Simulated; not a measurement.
InAs:

```
In As
1.0
     4.31140    0.00000    0.00000
    -2.15570    3.73378    0.00000
     0.00000    0.00000    7.08879
In As
2 2
Direct
  0.33333 0.66667 0.00059
  0.66667 0.33333 0.50059
  0.33333 0.66667 0.37491
  0.66667 0.33333 0.87491
```

Measurements of this composition are mostly on another form, of space group No. 216.

Base run:

```yaml
Program: an electronic-structure code
Functional: LDA
Potentials_or_basis: all-electron LAPW, scalar-relativistic
Cutoff: 254 eV (chosen from the basis error)
Basis_error_allowed: 0.002 eV/atom
k_mesh: 7 × 7 × 4
Occupations: fermi-dirac, width 0.05 eV
Spin: no spin polarisation
```

Its results: pressure -2.3 GPa.

Task: The run is repeated on the same cell with these changes: functional from LDA to r2SCAN. What comes out?

Result: Pressure 0.0 GPa.

Time and hardware: of two timed runs behind this (inputs of 4 atoms), the shorter needed 18 s of wall time and the longer 21 s, on 2 threads of Intel Xeon 6975P-C (Granite Rapids). The hosts were shared, and the program was a development build.
